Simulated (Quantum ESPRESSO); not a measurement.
# ScTe under changes of volume

One of the cells (24.776 Å³/atom); the others are scaled copies at fixed shape and fractional positions:

```xyz
4
Lattice="4.1220 0.0000 0.0000 -2.0610 3.5698 0.0000 0.0000 0.0000 6.7350" Properties=species:S:1:pos:R:3 pbc="T T T"
Te    2.0610    1.1899    5.0513
Te    0.0000    2.3798    1.6838
Sc    0.0000    0.0000    3.3675
Sc    0.0000    0.0000    0.0000
```

* Program: Quantum ESPRESSO 7.5
* Functional: PBE
* Potentials or basis: SSSP 1.3 efficiency PBE
* Cutoff: 816 eV
* Density cutoff: 5987 eV
* k mesh: 8 × 8 × 4
* Occupations: fermi-dirac, width 0.05 eV
* Spin: no spin polarisation

```tsv
volume (Å³/atom)	energy over the lowest point (meV/atom)	pressure (GPa)
23.289	60.01	8.4
23.785	37.36	6.4
24.280	?	?
24.776	9.10	2.9
25.271	2.40	1.5
25.767	0.00	0.2
26.262	1.49	-1.0
```

What does the run at 24.280 Å³/atom give?

Energy over the lowest point 20.58 meV/atom; pressure 4.6 GPa.

Worked out: A Birch-Murnaghan fit of order 3 (a polynomial in V^(-2/3)) to the other rows has its minimum at 25.82 Å³/atom with B0 = V·E''(V) = 65 GPa and B' = 4.3 at fixed shape and positions, which overstates the stiffness. It gives 20.60 meV/atom at 24.280 Å³/atom, against the run's 20.58, and -dE/dV = 4.5 GPa, against 4.6.

Energies are extrapolated to zero smearing.

Time and hardware: 7 timed runs behind this (PBE single point; inputs of 4 atoms) needed 77 to 87 s of wall time each (median 85 s), on one thread of Arm Neoverse V1. Launch command: `OMP_NUM_THREADS=1 pw.x -in pw.in > pw.out`. The hosts were shared with other jobs, which can slow a run.
